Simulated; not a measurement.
**K: from pressures at one cell to lattice constants**

```
CELL_PARAMETERS angstrom
-2.61800 2.61800 2.61800
2.61800 -2.61800 2.61800
2.61800 2.61800 -2.61800
ATOMIC_POSITIONS crystal
K 0.00000 0.00000 0.00000
```

The structure is an experimental refinement, used without relaxation.

All-electron LAPW, scalar-relativistic.

Numerical set-up: a Γ-centred 10×10×10 k mesh, Fermi–Dirac smearing of 0.08 eV, basis error target 0.5 meV/atom, no spin polarisation.

With PBE, a Birch–Murnaghan fit over five volumes gives V0 = 73.94 Å³/atom, B0 = 3.6 GPa and B0′ = 3.78. At the listed cell (71.77 Å³/atom) the functionals give these pressures:

```
functional  P (GPa)
       PBE     0.11
       LDA    -0.40
    PBEsol    -0.03
    r²SCAN     0.25
```

(1) Taking the stiffness at this cell, B = B0 + B0′P = 4.0 GPa, to hold for all functionals, estimate each one's zero-pressure volume for this shape.

Answers

(1) Murnaghan's form from the cell, V0 = V (1 − B0′P/B)^(−1/B0′), gives PBEsol 71.16, r²SCAN 77.18 Å³/atom, against 73.94 for PBE; in length, PBEsol -1.3 %, r²SCAN +1.4 % from PBE. Each functional's own stiffness differs, by 20 to 30 % at times, and the shifts of volume are uncertain by as much. LDA lies too far from zero pressure for this estimate.

Timing: 8 timed runs behind this took 1.6 to 2.8 s of wall time each (median 1.8 s), on one thread of Arm Neoverse V2 (where recorded). Launch command of the longest: `dft run input.yaml --threads 1 --pin off --max-ram 2048MiB --backend cpu --events-out ev --progress --plain --runs-dir out`. Some hosts were shared with other jobs. The program was a development build.
